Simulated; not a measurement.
Write the native input for the program that does the following.

| Item | Value |
| --- | --- |
| Task | relaxation of cell and atoms |
| Functional | PBEsol |
| Potentials or basis | built-in PAW |
| Cutoff | 420 eV (not typed: the program's choice for these potentials) |
| k mesh | 10 × 10 × 8 |
| Occupations | fermi-dirac, width 0.05 eV |
| Spin | no spin polarisation |
| Target pressure | 2 GPa |
| Target pressure (GPa) | 2 |

TiO:

```
Ti O
1.0
     3.03100    0.00000    0.00000
    -1.51550    2.62492    0.00000
     0.00000    0.00000    3.23770
Ti O
1 1
Direct
  0.66667 0.33333 0.00000
  0.00000 0.00000 0.50000
```

These files were run (other wordings do the same):

input.yaml

```yaml
crystal:
  lattice:
    - [3.031, 0.0, 0.0]
    - [-1.5155, 2.6249229989, 0.0]
    - [0.0, 0.0, 3.2377]
  atoms:
    - { symbol: Ti, position: [0.6666666667, 0.3333333333, 0.0] }
    - { symbol: O, position: [0.0, 0.0, 0.5] }
hamiltonian:
  xc: pbesol
  pseudopotentials: { kind: paw }
kpoints:
  mp_grid: { grid: [10, 10, 8] }
scf:
  occupations: { method: fermi_dirac, width: 0.05 }
output:
  forces: true
  stress: true
  eigenvalues: true
  write_density: true
  write_potential: true
  elf: true
  volumetric_format: npy
relax:
  f_tol: 0.01
  max_steps: 40
  cell: { stress_tol: 0.05, p_target: 2.0 }
```

Potentials or basis: built-in PAW.

The run is started by

```bash
$ dft run input.yaml --threads 2 --pin off --max-ram 5632MiB --backend cpu --events-out ev --progress --plain --runs-dir out
```

Results of the run:

| Item | Value |
| --- | --- |
| Relaxed volume | 9.34 Å³/atom |
| Relaxed cell | a = 2.782 Å, b = 2.782 Å, c = 2.787 Å, α = 90.00°, β = 90.00°, γ = 120.00° |
| Space group after relaxing (to 0.05 Å) | P-6m2 (No. 187) |
| Energy change on relaxing (the enthalpy is what falls) | -623.1 meV/atom |
| Ionic steps | 10 |
| Pressure after relaxing | 2.0 GPa |
| Band gap on the k mesh | none (metal or under the smearing width) |

Caveat: the volume moved by over 15 %; the plane-wave basis is chosen anew once the cell has moved, so the energies of steps on either side of that aren't comparable; the pressure holds a Pulay correction of +0.7 GPa for the finite cutoff; semilocal functionals often make such compounds metallic where correlation or magnetic order opens a gap, which also shifts bond lengths; the PAW data sets come from PBE, with cores solved anew for the run's functional, which leaves a small shift of forces and pressure.

Run time: 13 s on 2 threads of Intel(R) Xeon(R) Platinum 8259CL CPU @ 2.50GHz (Skylake/Cascade Lake), with other jobs on the host, peak memory 0.4 GiB.
